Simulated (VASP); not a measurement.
## NiCl2: equation of state with PBE

Crystal: NiCl2.

```
Ni Cl
1.0
     1.77150    1.02278    5.77833
    -1.77150    1.02278    5.77833
     0.00000   -2.04555    5.77833
Ni Cl
1 2
Direct
  0.00000 0.00000 0.00000
  0.75000 0.75000 0.75000
  0.25000 0.25000 0.25000
```

| Property | Result |
| --- | --- |
| Program | VASP 6.6.1 |
| Task | equation of state |
| Functional | PBE |
| Potentials or basis | VASP PAW PBE potentials, release 64 (Ni, Cl) |
| Cutoff | 520 eV |
| k mesh | 9 × 9 × 9 |
| Occupations | fermi-dirac, width 0.05 eV |
| Spin | collinear spin, ferromagnetic start |
| Starting moments | [1.0, 0.0, 0.0] μB |
| Further INCAR settings | ALGO = Normal; EDIFF = 1e-07; NBANDS = 23 |

- Equilibrium volume: 19.05 Å³/atom (rough: see the caveat)
- Bulk modulus at fixed shape and positions: 63 GPa (rough)

Energy against volume, from the lowest point:
| volume (Å³/atom) | energy (meV/atom) |
| --- | --- |
| 19.683 | 0.00 |
| 20.101 | 6.39 |
| 20.520 | 15.43 |
| 20.939 | 26.81 |
| 21.358 | 40.25 |

All runs of the series together: 48 min on 1 thread of Intel(R) Xeon(R) Platinum 8488C (Sapphire Rapids), with other jobs on the host.

Caveat: the minimum lies near or beyond the end of the volumes run; the cell was scaled at fixed shape and fractional positions, which overstates the stiffness of a crystal with free parameters, most of all of layers and chains.
